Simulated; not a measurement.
## Strain and field gradients in Ge3N4

Cell: a structure deposited in the COD, whose atoms a relaxation with PBE at fixed cell left in place.

```yaml
crystal:
  lattice:
    - [-3.43260, 3.43260, 3.43260]
    - [3.43260, -3.43260, 3.43260]
    - [3.43260, 3.43260, -3.43260]
  atoms:
    - { symbol: Ge, position: [0.25000, 0.12500, 0.87500] }
    - { symbol: Ge, position: [0.87500, 0.25000, 0.12500] }
    - { symbol: Ge, position: [0.75000, 0.37500, 0.62500] }
    - { symbol: Ge, position: [0.62500, 0.75000, 0.37500] }
    - { symbol: Ge, position: [0.12500, 0.87500, 0.25000] }
    - { symbol: Ge, position: [0.37500, 0.62500, 0.75000] }
    - { symbol: N, position: [0.55520, 0.55520, 0.55520] }
    - { symbol: N, position: [0.44480, 0.50000, 0.00000] }
    - { symbol: N, position: [0.50000, 0.00000, 0.94480] }
    - { symbol: N, position: [0.00000, 0.44480, 0.50000] }
    - { symbol: N, position: [0.94480, 0.50000, 0.00000] }
    - { symbol: N, position: [0.05520, 0.05520, 0.05520] }
    - { symbol: N, position: [0.00000, 0.94480, 0.50000] }
    - { symbol: N, position: [0.50000, 0.00000, 0.44480] }
```

Atoms are numbered from 1 in the order listed; like atoms form one site, named after its first atom.

All values are calculated (DFT, PBE, plane waves and PAW, scalar-relativistic, 420 eV cutoff, Γ-centred 6×6×6 k-points, Fermi–Dirac smearing 0.02 eV), not measured.

The cell is stretched along z (the third Cartesian axis of the run's cell), x and y held, and the ions relax again each time.

1 of the 2 sets of like atoms is followed.

| strain along z (%) | N: V along z (10²¹ V/m²) |
| --- | --- |
| -3 | ? |
| -2 | -0.32 |
| -1 | -0.17 |
| 0 | 0.00 |
| +1 | 0.16 |
| +2 | 0.33 |
| +3 | 0.49 |

Q: Estimate the row at -3 % from the others.

A: N: -0.47. Worked for N: a straight line through the other 6 rows has a slope of 0.164 × 10²¹ V/m² per per cent of strain and gives -0.49 at -3 %, against -0.47 from the run, so the response is nearly linear here.

Cost: 7 timed runs behind this (inputs of 14 atoms) took 14 to 46 s of wall time each (median 34 s), on 4 threads of Arm Neoverse V1. Launch command: `dft run input.yaml --threads 4 --pin off --max-ram 8192MiB --backend cpu --events-out ev --progress --plain --runs-dir out`. The hosts were shared, so the times are rough. The program was a development build.
